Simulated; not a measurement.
## SrMn2P2 under changes of volume

One of the cells (18.311 Å³/atom); the others are scaled copies at fixed shape and fractional positions:

```
Sr Mn P
1.0
     3.85173    0.00000    0.00000
    -1.92586    3.33569    0.00000
     0.00000    0.00000    7.12575
Sr Mn P
1 2 2
Direct
  0.00000 0.00000 0.00000
  0.33333 0.66667 0.61223
  0.66667 0.33333 0.38777
  0.33333 0.66667 0.29406
  0.66667 0.33333 0.70594
```

The cell is a database's computed one.

* Program: an electronic-structure code
* Functional: PBE
* Potentials or basis: built-in PAW earlier set
* Cutoff: 720 eV (not typed: the program's choice for these potentials)
* k mesh: 8 × 8 × 4
* Occupations: fermi-dirac, width 0.05 eV
* Spin: collinear spin, ferromagnetic start
* Starting moments: [0.0, 4.0, 4.0, 0.0, 0.0] μB

```tsv
volume (Å³/atom)	energy over the lowest point (meV/atom)	pressure (GPa)	moment (μB per cell)	largest force (eV/Å)
17.212	16.26	5.5	3.62	0.244
17.578	?	?	?	?
17.944	1.26	1.4	4.01	0.079
18.311	0.00	-0.3	4.20	0.064
18.677	2.41	-1.8	4.38	0.093
19.043	8.06	-3.1	4.55	0.133
19.409	16.68	-4.2	4.73	0.192
```

**Question.** What does the run at 17.578 Å³/atom give?

**Answer.** Energy over the lowest point 6.53 meV/atom; pressure 3.3 GPa; moment 3.80 μB per cell; largest force 0.152 eV/Å.

Worked out: A Birch-Murnaghan fit of order 3 (a polynomial in V^(-2/3)) to the other rows has its minimum at 18.25 Å³/atom with B0 = V·E''(V) = 81 GPa and B' = 4.1 at fixed shape and positions, which overstates the stiffness. It gives 6.53 meV/atom at 17.578 Å³/atom, against the run's 6.53, and -dE/dV = 3.3 GPa, against 3.3. A straight line through the other rows of the moment, of slope 0.504 μB per Å³/atom, gives 3.82 μB, against the run's 3.80.

Energies are extrapolated to zero smearing.

Caveats: only a ferromagnetic start was run, and an antiferromagnetic order may lie lower in energy.

Timing: 7 timed runs behind this (PBE single point; inputs of 5 atoms) needed 18 to 24 s of wall time each (median 19 s), on 2 threads of Intel Xeon Platinum 8259CL (Skylake/Cascade Lake). Launch command: `dft run input.yaml --threads 2 --pin off --max-ram 5120MiB --backend cpu --events-out ev --progress --plain --runs-dir out`. The hosts were shared with other jobs. The program was a development build.
